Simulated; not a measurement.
Fe: checking an input

The cell (1 atom) is Fe as an experimental structure (space group Fm-3m). Source: COD entry 9015258, which need not be the ambient phase.

These are results of DFT, PBE, PAW, plane waves, scalar-relativistic, not measurements.

```yaml
crystal:
  lattice:
    - [0.0, 1.7665, 1.7665]
    - [1.7665, 0.0, 1.7665]
    - [1.7665, 1.7665, 0.0]
  atoms:
    - { symbol: Fe, position: [0.0, 0.0, 0.0], spin: 4.0 }
magnetization:
  spin_polarized: true
hamiltonian:
  xc: pbe
  pseudopotentials: { kind: paw }
basis:
  ecutwfc: 420
kpoints:
  mp_grid: { grid: [12, 12, 12] }
scf:
  occupations: { method: gaussian, width: 0.1 }
  lower_state_search: "off"
  n_extra_bands: 0
  max_iter: 50
output:
  forces: true
  stress: true
```

With one magnetic atom in the cell its copies can only be parallel; orders in a larger cell may lie lower. Only one magnetic start was run, with no search, so the state need not be the lowest.

Launched as:
```sh
dft run input.yaml --threads 2 --pin off --max-ram 5120MiB --backend cpu --events-out ev --progress --plain --runs-dir out
```

Machine: 2 threads of Arm Neoverse V1, on a shared host.

**Question.** Does the program run this input?

**Answer.** No, it refuses it: inconsistent input (scf.n_extra_bands): n_bands = 8 cannot host the net starting moment |Σ_I m_I| = 4.0000 μB: with N_el = 16 the majority spin channel must hold (N_el + |M|)/2 = 10.0000 electrons at no more than one per band — at least 10 bands (8 bands cap the reachable moment at 2·n_bands − N_el = 0.0000 μB) [...]

**Question.** What has to change?

**Answer.** The setting at fault is “0 bands beyond the filled ones”: with Gaussian smearing of 0.1 eV and the automatic number of bands the same cell converges in 16 iterations, spin-polarised, site moments Fe1 1.34 μB, total 1.32 μB per cell, no gap on the k-mesh.
